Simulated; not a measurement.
The system is EuNi2As2.

```
CELL_PARAMETERS angstrom
-2.04372 2.04372 5.06339
2.04372 -2.04372 5.06339
2.04372 2.04372 -5.06339
ATOMIC_POSITIONS crystal
Eu 0.00000 0.00000 0.00000
As 0.36460 0.36460 0.00000
As 0.63540 0.63540 0.00000
Ni 0.25000 0.75000 0.50000
Ni 0.75000 0.25000 0.50000
```

The cell is a database's computed one.

Base run:

- Program: an electronic-structure code
- Functional: BLYP
- Potentials or basis: built-in PAW
- Cutoff: 420 eV (not typed: the program's choice for these potentials)
- k mesh: 9 × 9 × 9
- Occupations: fermi-dirac, width 0.05 eV
- Spin: collinear spin, ferromagnetic start
- Starting moments: [7.0, 0.0, 0.0, 1.0, 1.0] μB

Its results: band gap on the k mesh none (metal or under the smearing width); pressure 8.7 GPa; net moment 6.82 μB per cell; site moments Eu +6.69; As -0.01; Ni +0.00 μB; largest force 0.370 eV/Å.

Problem. The run is repeated on the same cell with these changes: functional from BLYP to r2SCAN; cutoff from 420 eV (not typed: the program's choice for these potentials) to 500 eV (not typed: the program's choice for these potentials). What comes out?

Solution. Band gap on the k mesh none (metal or under the smearing width); pressure -0.4 GPa; net moment 6.88 μB per cell; site moments Eu +6.74; As -0.01; Ni -0.00 μB; largest force 0.012 eV/Å.

Caveats: spin-orbit coupling is left out, which moves the levels of the heavy elements; without U or exact exchange the f levels are misplaced, which can close gaps and shift moments and volumes; the PAW data sets come from PBE, with cores solved anew for the run's functional, which leaves a small shift of forces and pressure; the magnetic or orbital state may not be the lowest (some runs).

Wall time of the runs with 5 atoms in the input: BLYP band structure, 62 s; r2SCAN band structure, 2.9 min. They ran on 2 threads of Intel Xeon Platinum 8175M (Skylake/Cascade Lake). Launch command: `dft run input.yaml --threads 2 --pin off --max-ram 5632MiB --backend cpu --events-out ev --progress --plain --runs-dir out`. This isn't a like-for-like benchmark. The hosts were shared, so the times are rough. The program was a development build.
